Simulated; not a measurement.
# Defect calculation, host GaN

These are results of an electronic-structure code, DFT PBEsol, scalar-relativistic, plane waves, PAW, not measurements. Settings: 420 eV cutoff, 2×2×2 k-mesh, shifted by half a step, Gaussian smearing of 0.01 eV, collinear spin in charge 0 alone.

Host crystal, relaxed:

```cif
data_structure
_symmetry_space_group_name_H-M 'P 1'
_symmetry_Int_Tables_number 1
_cell_length_a 3.1828
_cell_length_b 3.1828
_cell_length_c 5.1852
_cell_angle_alpha 90.000
_cell_angle_beta 90.000
_cell_angle_gamma 120.000
_cell_volume 45.49
loop_
_atom_site_label
_atom_site_type_symbol
_atom_site_fract_x
_atom_site_fract_y
_atom_site_fract_z
_atom_site_occupancy
Ga1 Ga 0.66667 0.33333 0.49918 1
Ga2 Ga 0.33333 0.66667 0.99918 1
N1 N 0.66667 0.33333 0.87582 1
N2 N 0.33333 0.66667 0.37582 1
```

Supercell of 36 atoms, rows in host cell vectors: -1 1 -1; 2 1 -1; -1 -2 -1. Atoms relax at the host's cell from a start displaced at random by 0.06 Å near the defect, so other minima may exist. The cell is small, so energies carry finite-size errors of tenths of an eV. The host's Kohn–Sham gap is 1.88 eV. Atoms are taken from and returned to the elements' standard states. Charged cells are corrected for image charges with the computed static dielectric tensor (mean 10.5) and aligned with the host's potential at far atoms (alignment terms reach 0.35 eV). No band-filling term is added, and the Fermi level counts from the host's valence band top.

Starting moments were lost in some runs.

The defect is a foreign atom on a Ga site at (0.667, 0.333, 0.499) of the host cell.

| charge | E_f at the valence band top (eV) | over the neutral state (eV) | moment (μB) | largest move (Å) | atoms near the site |
| --- | --- | --- | --- | --- | --- |
| 0 | 1.13 | 0.00 | 0.00 | 0.12 | 1 N at 1.81 Å, 3 N at 1.84 Å |
| -1 | 1.25 | 0.11 | 0.00 | 0.12 | 4 N at 1.83 Å |

Among the charges computed the stable one is 0 at the valence band top, changing to -1 at 0.11 eV. In charge 0 the cell has partly filled bands: a level of the defect may be part filled, the carrier may sit in the host's bands, or levels may cross between the k points, so transitions that involve it are doubtful.

Question: Which element is it? Judge by the nearest distance in charge 0 and covalent radii.
A. Nb
B. Pd
C. Be
D. Ca
E. In

Answer: C. The nearest neighbour is N at 1.81 Å, and the summed covalent radii with N are 1.67 Å for Be, 2.47 Å for Ca, 2.13 Å for In, 2.35 Å for Nb, 2.10 Å for Pd, so Be fits best. Bonds can miss such sums by a tenth of an ångström or more.

Cost: 3 runs of about 18 core-minutes in all, on Intel Xeon Processor @ 2.70GHz (shared hosts).